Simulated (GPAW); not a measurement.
Input of a GPAW 26.7.0 run:

File run.py:

```python
from ase import Atoms
from ase.dft.bandgap import bandgap
from ase.io import write
from ase.units import GPa
from gpaw import GPAW, PW

atoms = Atoms(['Ta', 'Se', 'S'],
              cell=[[3.4333277683, 0.0, 0.0],
                    [-1.7166638842, 2.9733490669, 0.0],
                    [0.0, 0.0, 6.39995]],
              scaled_positions=[[0.0, 0.0, 0.010597],
                                [0.6666666667, 0.3333333333, 0.743908],
                                [0.3333333333, 0.6666666667, 0.245495]],
              pbc=True)

calc = GPAW(mode=PW(600),
            xc='LDA',
            kpts={'size': (7, 7, 4), 'gamma': True},
            occupations={'name': 'fermi-dirac', 'width': 0.05},
            nbands=25,
            convergence={'density': 1e-05, 'energy': 1e-05},
            maxiter=150,
            txt='gpaw.txt')
atoms.calc = calc
energy = atoms.get_potential_energy()
forces = atoms.get_forces()
stress = atoms.get_stress()
calc.write('gs.gpw')
write('result.traj', atoms)
print(f'Energy: {energy:.6f} eV')
print('Forces (eV/A):')
print(forces.round(4))
print('Stress (GPa):', (stress / GPa).round(3))
print('Fermi level:', round(calc.get_fermi_level(), 4), 'eV')
print(f'Gap: {bandgap(calc)[0]:.4f} eV, direct: {bandgap(calc, direct=True)[0]:.4f} eV')

path = atoms.cell.bandpath('GMKGALHA,LM,KH', npoints=80, eps=1e-4)
bs_calc = calc.fixed_density(kpts=path, symmetry='off', nbands=40,
                             convergence={'bands': 'CBM+6.0', 'eigenstates': 1e-6}, txt='bands.txt')
bs = bs_calc.band_structure()
bs.write('bs.json')
print(f'Gap on the path: {bandgap(bs_calc)[0]:.4f} eV')
```

Potentials or basis: the program's PAW data sets (release 1.2.1) made for this functional, pw.

The run is started by

```bash
$ OMP_NUM_THREADS=1 python run.py
```

(1) What does it give for the largest force?

(2) Predict the band gap along the path.

## Answers

(1) 0.606 eV/Å.

(2) none (metal or under the smearing width).

Caveat: spin-orbit coupling is left out, which moves the levels of the heavy elements.

Run time: the LDA band structure behind this (3 atoms in its input) took 69 s of wall time on one thread of Arm Neoverse V2. The host was shared with other jobs, which can slow a run.
